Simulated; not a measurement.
## LiAuC2: what symmetry allows forces and stress to be

```xyz
4
Lattice="3.9430 0.1061 0.0000 -1.8797 2.9925 0.0000 0.0000 0.0000 5.1345" Properties=species:S:1:pos:R:3 pbc="T T T"
Li    0.0290   -0.0551    2.5672
C     2.0175    1.0894    1.9097
C     2.0175    1.0894    3.2247
Au    1.9424    1.0809    0.0000
```

Method: DFT PBEsol, scalar-relativistic, plane waves, PAW.

Settings: cutoff 420 eV, Γ-centred mesh 9×9×6 on the computed 4-atom cell, Gaussian smearing of 0.02 eV; no spin polarisation.

This distorted cell has space group Pm, with 2 operations.

Question: Without a calculation: in which directions can each atom feel a force?

Answer: A force must be left unchanged by every operation that keeps its atom in place, so it lies in the space that those operations leave fixed. Atoms that the group maps onto each other feel forces of one size.
```csv
atom,site symmetry,operations at the site,equivalent to atom,allowed force (Cartesian)
Li1,m,2,1,"in the plane normal to (0.00, 0.00, 1.00)"
C2,1,1,2,any direction
C3,1,1,2,any direction
Au4,m,2,4,"in the plane normal to (0.00, 0.00, 1.00)"
```

That leaves 7 independent force components of 12, tied by 2 conditions that the forces sum to zero, so 5 remain. A relaxation in this cell that keeps the symmetry moves the atoms in these directions alone.

Question: And the stress tensor?

Answer: It must be invariant under the point group, which leaves 4 independent components: yz, xz vanish.

Question: Do the computed values obey this?

Answer: Yes. Forces (eV/Å):
```
Li1  0.124  0.962  0.000
C2  -0.265 -0.551  5.616
C3  -0.265 -0.551 -5.616
Au4  0.406  0.140  0.000
```

Stress (GPa, compression positive, xx yy zz yz xz xy): -1.40 4.76 -2.59 0.00 0.00 -0.71. The program imposes the same operations on density, forces and stress, so this confirms the analysis and is no independent test of the calculation.

Spin–orbit coupling is left out, which can shift energies with elements as heavy as these.

The PBEsol single point behind this (4 atoms in its input) took 15 s on one thread (processor not recorded). The program was a development build.
